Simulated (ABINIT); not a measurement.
# YN (Fm-3m) in ABINIT: a series of runs

The runs below take YN through band structure, equation of state, with PBE, r2SCAN.

Everything below comes from runs of ABINIT 10.8.3 (patched build). Logs are shortened: lines on timing, memory, paths and dates and some standing lists are left out, and cuts for length are marked. The log counts tension as positive stress, the text compression.

### Step 1. The structure

The structure is cubic, space group Fm-3m (No. 225). Conventional cell: a = 4.877 Å, b = 4.877 Å, c = 4.877 Å, α = 90.00°, β = 90.00°, γ = 90.00°. Y (site symmetry m-3m) has 6 N at 2.44 Å as nearest neighbours. N (site symmetry m-3m) has 6 Y at 2.44 Å as nearest neighbours.

### Step 2. Band structure, PBE

File run.abi:

```
# Datasets: ground state, then fixed potential
ndtset 2

# Pseudopotentials
pp_dirpath "./"
pseudos "Y.GGA_PBE-JTH.xml, N.GGA_PBE-JTH.xml"

# Structure
acell 3.4485597718 3.4485597718 3.4485597718 Angstrom
rprim
     0.0000000000     0.7071067812     0.7071067812
     0.7071067812     0.0000000000     0.7071067812
     0.7071067812     0.7071067812     0.0000000000
ntypat 2
znucl 39 7
natom 2
typat 1 2
xred
     0.0000000000     0.0000000000     0.0000000000
     0.5000000000     0.5000000000     0.5000000000

# Plane-wave basis
ecut 26.0
pawecutdg 48.0
pawxcdev 0

# Exchange and correlation
ixc 11

# Bands and occupations
occopt 3
tsmear 0.00183747

# SCF cycle
nstep 100

# Output
iomode 3
prtwf 0
prteig 0
prtebands 0
enunit 1
prtden1 1
prtvha1 1
prtvclmb1 1
prtpot1 1

# Dataset 1
kptopt1 1
ngkpt1 9 9 9
nshiftk1 1
shiftk1 0.0 0.0 0.0
nband1 12
tolvrs1 1.0e-9

# Dataset 2: bands along G-X-W-K-G-L-U-W-L-K
iscf2 -2
getden2 1
nband2 18
nbdbuf2 4
tolwfr2 1.0e-11
kptopt2 -9
ndivsm2 6
prteig2 1
kptbounds2
     0.0000000000     0.0000000000     0.0000000000
     0.5000000000     0.0000000000     0.5000000000
     0.5000000000     0.2500000000     0.7500000000
     0.3750000000     0.3750000000     0.7500000000
     0.0000000000     0.0000000000     0.0000000000
     0.5000000000     0.5000000000     0.5000000000
     0.6250000000     0.2500000000     0.6250000000
     0.5000000000     0.2500000000     0.7500000000
     0.5000000000     0.5000000000     0.5000000000
     0.3750000000     0.3750000000     0.7500000000
```

Potentials or basis: JTH PAW PBE v2.0.

Launch:

```console
> abinit run.abi > log 2>&1
```

run.abo:

```text
.Version 10.8.3 of ABINIT
 DATASET    1 : space group Fm -3 m (#225); Bravais cF (face-center cubic)
================================================================================
 Values of the parameters that define the memory need for DATASET  1.
     intxc =       0    ionmov =       0      iscf =      17    lmnmax =      18
     lnmax =       6     mgfft =      30  mpssoang =       3    mqgrid =    3001
     natom =       2  nloc_mem =       2    nspden =       1   nspinor =       1
    nsppol =       1      nsym =      48    n1xccc =       1    ntypat =       2
    occopt =       3   xclevel =       2
       mpw =        1261          nfft =       27000          nkpt =          35
 PAW method is used; the additional fine FFT grid is defined by:
   mgfftf=        45    nfftf =     91125
================================================================================
================================================================================

 DATASET    2 : space group Fm -3 m (#225); Bravais cF (face-center cubic)
================================================================================
 Values of the parameters that define the memory need for DATASET  2.
     intxc =       0    ionmov =       0      iscf =      -2    lmnmax =      18
     lnmax =       6     mgfft =      30  mpssoang =       3    mqgrid =    3001
     natom =       2  nloc_mem =       2    nspden =       1   nspinor =       1
    nsppol =       1      nsym =      48    n1xccc =       1    ntypat =       2
    occopt =       3   xclevel =       2
       mpw =        1266          nfft =       27000          nkpt =         103
 PAW method is used; the additional fine FFT grid is defined by:
   mgfftf=        45    nfftf =     91125
================================================================================
================================================================================

--------------------------------------------------------------------------------
------------- Echo of variables that govern the present computation ------------
--------------------------------------------------------------------------------
 -outvars: echo values of preprocessed input variables --------
            acell      6.5168334975E+00  6.5168334975E+00  6.5168334975E+00 Bohr
              amu      8.89058500E+01  1.40067400E+01
             ecut      2.60000000E+01 Hartree
           enunit           1
           getden1          0
           getden2          1
             iscf1         17
             iscf2         -2
                       outvar_i_n : Printing only first  50 k-points.
              ixc          11
           jdtset        1    2
                       outvar_i_n : Printing only first  50 k-points.
           kptopt1          1
           kptopt2         -9
         kptrlatt        9    0    0      0    9    0      0    0    9
          kptrlen1     5.86515015E+01
          kptrlen2     3.00000000E+01
            natom           2
            nband1         12
            nband2         18
           nbdbuf1          0
           nbdbuf2          4
           ndtset           2
           ndivsm1          0
           ndivsm2          6
            ngfft          30      30      30
          ngfftdg          45      45      45
             nkpt1         35
             nkpt2        103
            nstep         100
             nsym          48
           ntypat           2
           occopt           3
        pawecutdg      4.80000000E+01 Hartree
         pawxcdev           0
        prtebands           0
           prteig1          0
           prteig2          1
           prtpot1          1
           prtpot2          0
         prtvclmb1          1
         prtvclmb2          0
           prtvha1          1
           prtvha2          0
            prtwf           0
            rprim      0.0000000000E+00  7.0710678120E-01  7.0710678120E-01
                       7.0710678120E-01  0.0000000000E+00  7.0710678120E-01
                       7.0710678120E-01  7.0710678120E-01  0.0000000000E+00
           shiftk1     0.00000000E+00  0.00000000E+00  0.00000000E+00
           shiftk2     5.00000000E-01  5.00000000E-01  5.00000000E-01
          spgroup         225
           tolvrs1     1.00000000E-09
           tolvrs2     0.00000000E+00
[... 250 lines left out ...]
         ecut(hartree)=     48.000   => boxcut(ratio)=   2.16486
--------------------------------------------------------------------------------

================================================================================
 Non-SCF case, kpt    1 (  0.00000  0.00000  0.00000), residuals and eigenvalues=
  3.34E-12  4.03E-12  3.39E-12  9.08E-12  3.23E-12  2.95E-12  9.37E-12  2.93E-12
  6.85E-12  3.51E-12  5.03E-12  4.08E-12  5.18E-12  4.39E-12  8.10E-13  2.09E-05
  5.18E-04  8.13E-04
 -1.1466E+00 -3.9867E-01 -3.9867E-01 -3.9867E-01 -1.2260E-01  3.5176E-01
  3.5176E-01  3.5176E-01  4.6776E-01  4.6776E-01  4.6776E-01  5.0765E-01
  5.4108E-01  5.4108E-01  7.5077E-01  1.2142E+00  1.2148E+00  1.2168E+00
 Non-SCF case, kpt    2 (  0.02941  0.00000  0.02941), residuals and eigenvalues=
  6.40E-12  2.81E-12  7.36E-12  8.50E-12  4.12E-12  1.88E-12  3.98E-12  6.73E-12
  7.70E-12  1.71E-12  7.77E-12  2.63E-12  3.36E-12  7.16E-13  3.89E-12  1.56E-05
  6.84E-05  4.39E-04
[... 696 lines left out ...]
 Non-SCF case, kpt  102 (  0.38750  0.38750  0.72500), residuals and eigenvalues=
  2.91E-12  9.58E-12  2.53E-12  8.38E-12  5.62E-12  4.29E-12  4.10E-12  5.53E-12
  6.48E-12  4.85E-12  2.31E-12  9.39E-12  5.89E-12  3.44E-12  4.13E-12  1.19E-11
  1.82E-08  1.76E-05
 -1.1408E+00 -4.2586E-01 -4.2133E-01 -4.0711E-01 -8.7246E-02  2.6359E-01
  2.9276E-01  2.9867E-01  4.5491E-01  5.7603E-01  6.0693E-01  6.3903E-01
  6.8302E-01  7.9280E-01  8.0867E-01  8.7659E-01  9.6120E-01  1.0601E+00
 Non-SCF case, kpt  103 (  0.37500  0.37500  0.75000), residuals and eigenvalues=
  3.10E-12  8.46E-12  4.30E-12  5.57E-12  3.04E-12  9.41E-12  1.64E-12  2.14E-12
  8.81E-12  2.91E-12  1.64E-12  7.21E-12  4.50E-12  3.23E-12  6.73E-12  2.36E-11
  2.11E-08  1.70E-05
 -1.1408E+00 -4.2521E-01 -4.2162E-01 -4.0774E-01 -9.0296E-02  2.7118E-01
  2.9369E-01  3.0340E-01  4.4237E-01  5.8352E-01  6.1278E-01  6.3821E-01
  6.7310E-01  7.8928E-01  8.0307E-01  8.8640E-01  9.6537E-01  1.0541E+00

--- !ResultsGS
iteration_state: {dtset: 2, }
comment   : Summary of ground state results
lattice_vectors:
- [  0.0000000,   4.6080972,   4.6080972, ]
- [  4.6080972,   0.0000000,   4.6080972, ]
- [  4.6080972,   4.6080972,   0.0000000, ]
lattice_lengths: [   6.51683,    6.51683,    6.51683, ]
lattice_angles: [ 60.000,  60.000,  60.000, ] # degrees, (23, 13, 12)
lattice_volume:   1.9570183E+02
convergence: {deltae:  0.000E+00, res2:  0.000E+00, residm:  9.996E-12, diffor:  0.000E+00, }
etotal    :  -4.88675556E+01
entropy   :   0.00000000E+00
fermie    :   3.55510537E-01
cartesian_stress_tensor: null
pressure_GPa: null
xred      :
- [  0.0000E+00,   0.0000E+00,   0.0000E+00,  Y]
- [  5.0000E-01,   5.0000E-01,   5.0000E-01,  N]
cartesian_forces: null
force_length_stats: {min: null, max: null, mean: null, }
...

 Integrated electronic density in atomic spheres:
 ------------------------------------------------
 Atom  Sphere_radius  Integrated_density
    1        2.22007          8.12332281
    2        1.20497          2.51089962

================================================================================

 ----iterations are completed or convergence reached----

 Mean square residual over all n,k,spin=   47.540E-13; max=  99.959E-13
 reduced coordinates (array xred) for    2 atoms
       0.000000000000      0.000000000000      0.000000000000
       0.500000000000      0.500000000000      0.500000000000

 cartesian coordinates (angstrom) at end:
    1      0.00000000000000     0.00000000000000     0.00000000000000
    2      2.43850000001330     2.43850000001330     2.43850000001330
 length scales=  6.516833497525  6.516833497525  6.516833497525 bohr
              =  3.448559771800  3.448559771800  3.448559771800 angstroms
 Eigenvalues (   eV  ) for nkpt= 103  k points:
 kpt#   1, nband= 18, wtk=  1.00000, kpt=  0.0000  0.0000  0.0000 (reduced coord)
 -31.20144  -10.84845  -10.84845  -10.84845   -3.33621    9.57184    9.57184    9.57184
  12.72847   12.72847   12.72847   13.81382   14.72346   14.72346   20.42963   33.03926
  33.05756   33.10983
 kpt#   2, nband= 18, wtk=  1.00000, kpt=  0.0294  0.0000  0.0294 (reduced coord)
 -31.20005  -10.86003  -10.85134  -10.85134   -3.31527    9.44499    9.55083    9.55083
  12.68515   12.78664   12.78664   13.87930   14.73544   14.84027   20.50845   32.63488
  32.63859   33.07265
 kpt#   3, nband= 18, wtk=  1.00000, kpt=  0.0588  0.0000  0.0588 (reduced coord)
 -31.19595  -10.89378  -10.85992  -10.85992   -3.25472    9.11539    9.49354    9.49354
  12.56091   12.95461   12.95461   14.01474   14.77120   15.19974   20.73892   31.90380
  31.90653   33.10452
 kpt#   4, nband= 18, wtk=  1.00000, kpt=  0.0882  0.0000  0.0882 (reduced coord)
 -31.18927  -10.94690  -10.87388  -10.87388   -3.16120    8.68152    9.41355    9.41355
  12.37065   13.21615   13.21615   14.15506   14.83013   15.76507   21.10530   31.10562
  31.10571   33.12820
 kpt#   5, nband= 18, wtk=  1.00000, kpt=  0.1176  0.0000  0.1176 (reduced coord)
[... 381 lines left out ...]
  13.13275   15.34915   16.24512   17.59247   19.05575   21.16383   22.04265   24.03459
  25.35443   29.96140
 kpt# 101, nband= 18, wtk=  1.00000, kpt=  0.4000  0.4000  0.7000 (reduced coord)
 -31.04699  -11.65405  -11.39894  -11.05819   -2.27469    6.94035    7.91136    7.99564
  12.74560   15.49330   16.36887   17.46778   18.83290   21.54239   21.95751   23.87095
  25.80454   29.45368
 kpt# 102, nband= 18, wtk=  1.00000, kpt=  0.3875  0.3875  0.7250 (reduced coord)
 -31.04349  -11.58816  -11.46504  -11.07808   -2.37409    7.17262    7.96644    8.12729
  12.37874   15.67448   16.51544   17.38884   18.58589   21.57324   22.00490   23.85311
  26.15546   28.84662
 kpt# 103, nband= 18, wtk=  1.00000, kpt=  0.3750  0.3750  0.7500 (reduced coord)
 -31.04143  -11.57058  -11.47296  -11.09518   -2.45707    7.37911    7.99184    8.25597
  12.03744   15.87838   16.67464   17.36657   18.31599   21.47745   21.85266   24.12010
  26.26904   28.68266

== END DATASET(S) ==============================================================
================================================================================

 -outvars: echo values of variables after computation  --------
            acell      6.5168334975E+00  6.5168334975E+00  6.5168334975E+00 Bohr
           etotal1    -4.8867555568E+01
            fcart1    -0.0000000000E+00 -0.0000000000E+00 -0.0000000000E+00
                      -0.0000000000E+00 -0.0000000000E+00 -0.0000000000E+00
            rprim      0.0000000000E+00  7.0710678120E-01  7.0710678120E-01
                       7.0710678120E-01  0.0000000000E+00  7.0710678120E-01
                       7.0710678120E-01  7.0710678120E-01  0.0000000000E+00
           strten1    -9.7001959570E-05 -9.7001959570E-05 -9.7001959570E-05
                       0.0000000000E+00  0.0000000000E+00  0.0000000000E+00
           xangst      0.0000000000E+00  0.0000000000E+00  0.0000000000E+00
                       2.4385000000E+00  2.4385000000E+00  2.4385000000E+00
             xred      0.0000000000E+00  0.0000000000E+00  0.0000000000E+00
                       5.0000000000E-01  5.0000000000E-01  5.0000000000E-01
 Calculation completed.
```

It took 48 s on 1 thread of Arm Neoverse V1, shared host; peak memory 0.14 GiB.

Results:

```yaml
Free_energy: -1329.7539 eV
Pressure: 2.9 GPa
Band_gap_on_the_k_mesh: 0.24 eV, indirect (least direct gap 0.64 eV)
Band_gap_along_the_path: 0.18 eV, indirect (least direct gap 0.56 eV)
Valence_electrons_inside_the_program's_atomic_spheres: Y 8.12; N 2.51
```

Levels at the corners of the path, in eV from the valence-band top:
| point | band 5 | band 6 | band 7 | band 8 | band 9 | band 10 | band 11 | band 12 |
| --- | --- | --- | --- | --- | --- | --- | --- | --- |
| Γ | -12.91 | 0.00 | 0.00 | 0.00 | 3.16 | 3.16 | 3.16 | 4.24 |
| X | -12.50 | -1.48 | -0.38 | -0.38 | 0.18 | 6.90 | 7.31 | 7.98 |
| W | -12.00 | -2.16 | -1.54 | -1.54 | 4.03 | 4.03 | 7.38 | 8.00 |
| K | -12.03 | -2.19 | -1.58 | -1.32 | 2.47 | 6.31 | 7.10 | 7.79 |
| Γ | -12.91 | 0.00 | 0.00 | 0.00 | 3.16 | 3.16 | 3.16 | 4.24 |
| L | -11.14 | -4.08 | -2.27 | -2.27 | 5.74 | 6.43 | 6.43 | 6.77 |
| U | -12.03 | -2.19 | -1.58 | -1.32 | 2.47 | 6.31 | 7.10 | 7.79 |
| W | -12.00 | -2.16 | -1.54 | -1.54 | 4.03 | 4.03 | 7.38 | 8.00 |
| L | -11.14 | -4.08 | -2.27 | -2.27 | 5.74 | 6.43 | 6.43 | 6.77 |
| K | -12.03 | -2.19 | -1.58 | -1.32 | 2.47 | 6.31 | 7.10 | 7.79 |

(Continued in part 2 of 2.)
